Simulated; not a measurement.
TiPd3: the effect of functional

TiPd3:

```
Pd Ti
1.0
     3.82000    0.00000    0.00000
     0.00000    3.82000    0.00000
     0.00000    0.00000    3.82000
Pd Ti
3 1
Direct
  0.50000 0.50000 0.00000
  0.50000 0.00000 0.50000
  0.00000 0.50000 0.50000
  0.00000 0.00000 0.00000
```

Alike in all runs:

| Item | Value |
| --- | --- |
| Program | unnamed code |
| Task | band structure |
| Potentials or basis | all-electron LAPW, scalar-relativistic |
| Cutoff | 258 eV (chosen from the basis error) |
| Basis error allowed | 0.002 eV/atom |
| k mesh | 7 × 7 × 7 |
| Occupations | fermi-dirac, width 0.05 eV |
| Spin | no spin polarisation |

```tsv
functional	pressure (GPa)
PBEsol	8.4
LDA	?
r2SCAN	13.0
```

Q: What does the run with functional LDA give?

A: Pressure 2.4 GPa.

Timing: 3 timed runs behind this (inputs of 4 atoms) needed 12 to 15 s of wall time each, on 2 threads of Intel Xeon 6975P-C (Granite Rapids). The hosts were shared with other jobs. The program was a development build.
